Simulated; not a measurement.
The system is CuO.

```
Cu O
1.0
     0.00000    2.11656    2.11656
     2.11656    0.00000    2.11656
     2.11656    2.11656    0.00000
Cu O
1 1
Direct
  0.02950 0.02810 0.90803
  0.47050 0.47190 0.59197
```

The cell comes from a database or a generator and needn't be the stable form of this composition.

```yaml
Program: an electronic-structure code
Task: relaxation of cell and atoms
Functional: PBE
Potentials_or_basis: built-in PAW
Cutoff: "420 eV (not typed: the program's choice for these potentials)"
k_mesh: 11 × 11 × 11
Occupations: fermi-dirac, width 0.05 eV
Spin: no spin polarisation
```

At the start: volume 9.48 Å³/atom.

Problem. How do energy, volume and symmetry change on relaxing?

Solution. It ends after 10 steps and the volume is 9.56 Å³/atom (+0.8 %); space group Fm-3m (No. 225, to 0.05 Å).

The path:
```csv
step,energy change (eV),largest force (eV/Å),volume (Å³)
1,0.0000,0.9306,18.96
2,-0.0713,0.6511,19.75
3,-0.1131,0.5778,20.34
4,-0.2728,0.3829,20.51
5,-0.3779,0.1101,19.74
6,-0.4014,0.0037,19.07
7,-0.4015,0.0006,19.11
8,-0.4024,0.0006,19.11
9,-0.4023,0.0001,19.12
10,-0.4024,0.0001,19.12
```

Final structure:
```
CELL_PARAMETERS angstrom
0.00000 2.12234 2.12192
2.12283 0.00000 2.12192
2.12282 2.12234 0.00000
ATOMIC_POSITIONS crystal
Cu 0.00000 0.00000 0.00000
O 0.50000 0.50000 0.50000
```

Caveat: the plane-wave basis is chosen anew once the cell has moved, so the energies of steps on either side of that aren't comparable; the pressure holds a Pulay correction of +0.8 GPa for the finite cutoff; an odd number of electrons without spin polarisation forces a metal; a magnetic or distorted state may lie lower; the run has no spin polarisation.

The PBE cell relaxation behind this (2 atoms in its input) needed 2.4 min of wall time on 2 threads of Arm Neoverse V1, with a peak memory of 0.56 GiB. Launch command: `dft run input.yaml --threads 2 --pin off --max-ram 5632MiB --backend cpu --events-out ev --progress --plain --runs-dir out`. The host was shared with other jobs. The program was a development build.
